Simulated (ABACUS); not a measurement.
# InP under changes of volume

One of the cells (25.728 Å³/atom); the others are scaled copies at fixed shape and fractional positions:

```
In P
1.0
     4.16811    0.00000    0.00000
    -2.08406    3.60969    0.00000
     0.00000    0.00000    6.83999
In P
2 2
Direct
  0.33333 0.66667 0.00020
  0.66667 0.33333 0.50020
  0.33333 0.66667 0.37480
  0.66667 0.33333 0.87480
```

Measurements of this composition are mostly on another form, of space group No. 216.

```yaml
Program: ABACUS 3.10.1
Functional: PBE
Potentials_or_basis: PseudoDojo NC SR 0.4.1 PBE standard
Cutoff: 966 eV
Density_cutoff: 3864 eV
Basis: plane waves
k_mesh: 7 × 7 × 4
Occupations: fermi-dirac, width 0.05 eV
Spin: no spin polarisation
```

```csv
volume (Å³/atom),energy over the lowest point (meV/atom),pressure (GPa),gap on the mesh (eV),largest force (eV/Å)
24.184,43.08,6.6,1.00,0.019
24.699,24.73,4.8,0.88,0.013
25.213,11.79,3.2,0.77,0.008
25.728,3.72,1.8,0.65,0.003
26.242,0.00,0.5,0.54,0.000
26.757,?,?,?,?
27.272,3.85,-1.6,0.32,0.012
```

**Question.** What does the run at 26.757 Å³/atom give?

**Answer.** Energy over the lowest point 0.18 meV/atom; pressure -0.6 GPa; gap on the mesh 0.43 eV; largest force 0.008 eV/Å.

Worked out: A Birch-Murnaghan fit of order 3 (a polynomial in V^(-2/3)) to the other rows has its minimum at 26.47 Å³/atom with B0 = V·E''(V) = 59 GPa and B' = 4.6 at fixed shape and positions, which overstates the stiffness. It gives 0.17 meV/atom at 26.757 Å³/atom, against the run's 0.18, and -dE/dV = -0.6 GPa, against -0.6. A straight line through the other rows of the gap, of slope -5.66 eV per unit of ln V (its deformation potential), gives 0.43 eV, against the run's 0.43.

Energies are extrapolated to zero smearing.

Caveats: there are fewer bands than atomic start orbitals, so a level may be missed at k points of high symmetry; spin-orbit coupling is left out, which moves the levels of the heavy elements; an odd mesh through Γ misses points on the zone boundary, where band edges often lie (some runs).

Cost: 7 timed runs behind this (PBE equation of state; inputs of 4 atoms) took 17 to 30 s of wall time each (median 18 s), on 4 MPI ranks of Intel Xeon Platinum 8488C (Sapphire Rapids). Launch command: `OMP_NUM_THREADS=1 mpirun -np 4 abacus > log`. The hosts were shared with other jobs.
